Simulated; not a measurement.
Write a Python script for the program's Python interface that makes a single point of ZnCdO₂, space group P3m1. Level of theory: r2SCAN, PAW, the default cutoff (500 eV here), 6×6×3 k-points, fixed occupations.

```yaml
crystal:
  lattice:
    - [3.44643, 0.00000, 0.00000]
    - [-1.72322, 2.98470, 0.00000]
    - [0.00000, 0.00000, 5.70527]
  atoms:
    - { symbol: Zn, position: [0.00000, 0.00000, 0.99694] }
    - { symbol: Cd, position: [0.66667, 0.33333, 0.49044] }
    - { symbol: O, position: [0.66667, 0.33333, 0.09799] }
    - { symbol: O, position: [0.00000, 0.00000, 0.65063] }
```

`zncdo2_scf.py`
```python
"""Ground state of ZnCdO2 at the given structure."""

from pathlib import Path
import warnings

import dft
import numpy as np

warnings.simplefilter("ignore", dft.DeckWarning)

lattice = dft.Lattice.of(
    (3.44643, 0.0, 0.0),
    (-1.72322, 2.9847, 0.0),
    (0.0, 0.0, 5.70527),
)
sites = [
    ("Zn", (0.0, 0.0, 0.99694)),
    ("Cd", (2 / 3, 1 / 3, 0.49044)),
    ("O", (2 / 3, 1 / 3, 0.09799)),
    ("O", (0.0, 0.0, 0.65063)),
]
crystal = dft.Crystal(lattice=lattice)
for symbol, position in sites:
    crystal = crystal.atom(symbol, position)

# functional, basis and sampling
job = (
    crystal.calculation()
    .functional("r2scan")
    .pseudopotentials("paw")
    .kpoints(6, 6, 3)
    .occupations("Fixed")
    .bader_charges()
    .forces()
    .density()
    .potential()
    .electron_localization_function()
    .output_files(volumetric_format="npy")
)
out = job.run()
summary = out.report

print(f"free energy      {summary['free_energy_ev']:.5f} eV")
print(f"per atom         {summary['free_energy_ev'] / len(out.lattice.sites):.5f} eV")
print(f"SCF iterations   {summary['n_iterations']}  (converged: {summary['converged']})")

charges = out.bader_charges()
for atom in charges.atoms:
    print(f"Bader charge {atom.symbol:2s} {atom.partial_charge_e:+.3f} e")

# forces in eV per angstrom
forces = np.array(summary["forces_ev_ang"])
norms = np.linalg.norm(forces, axis=1)
print("largest force {:.4f} eV/A on atom {}".format(norms.max(), norms.argmax()))
print(np.array2string(forces, precision=4, suppress_small=True))

folder = Path(out.write_results("fields"))
for name in sorted(p.name for p in folder.glob("*.npy")):
    field = np.load(folder / name)
    print(f"{name:16s} {str(field.shape):16s} min {field.min():10.4f}  mean {field.mean():10.4f}  max {field.max():10.4f}")

rho = out.density()
total = sum(ch.density_e_per_ang3 for ch in rho.channels[:2]) if len(rho.channels) < 3 else rho.channels[0].density_e_per_ang3
print("grid", rho.dims, "electrons", round(float(total.mean() * rho.cell_volume_ang3), 4))
profile = total.mean(axis=(1, 2))
print("planar average along grid axis 0 (e/A^3):")
print(np.array2string(profile[:: max(len(profile) // 16, 1)], precision=4))
```

`python zncdo2_scf.py` gives:
```text
free energy      -12731.17207 eV
per atom         -3182.79302 eV
SCF iterations   9  (converged: True)
Bader charge Zn +1.277 e
Bader charge Cd +1.191 e
Bader charge O  -1.245 e
Bader charge O  -1.224 e
largest force 0.1655 eV/A on atom 0
[[ 0.     -0.     -0.1655]
 [-0.      0.      0.12  ]
 [ 0.      0.      0.0418]
 [-0.      0.      0.0038]]
elf.npy          (27, 27, 45)     min     0.0000  mean     0.2275  max     0.9195
rho.npy          (27, 27, 45)     min     0.0167  mean     0.7497  max    46.5321
v_es.npy         (27, 27, 45)     min   -50.4760  mean     5.5253  max    13.2147
v_tot.npy        (27, 27, 45)     min   -76.2547  mean    -5.0657  max     9.4066
grid (27, 27, 45) electrons 44.0
planar average along grid axis 0 (e/A^3):
[1.2304 1.1084 0.8586 0.597  0.397  0.2684 0.192  0.1487 0.1284 0.1284
 0.1509 0.2044 0.3026 0.4593 0.6763 0.9319 1.1809 1.368  1.4489 1.4076
 1.2649 1.0721 0.8981 0.8092 0.8461 0.9958 1.1687]
```

What to keep in mind:
- Total energies depend on the potentials; only differences at equal settings carry meaning.
- Densities and potentials on the grid are those of the valence electrons, and inside the cores they hang on the potentials used.
- This cell is a computed structure, which may not be the phase found in nature.

(Lines on the test bed's own set-up are left out of the output.)

Time and hardware: of two timed runs behind this (inputs of 4 atoms), the shorter needed 47 s of wall time and the longer 49 s, on one thread (processor not recorded). The program was a development build.
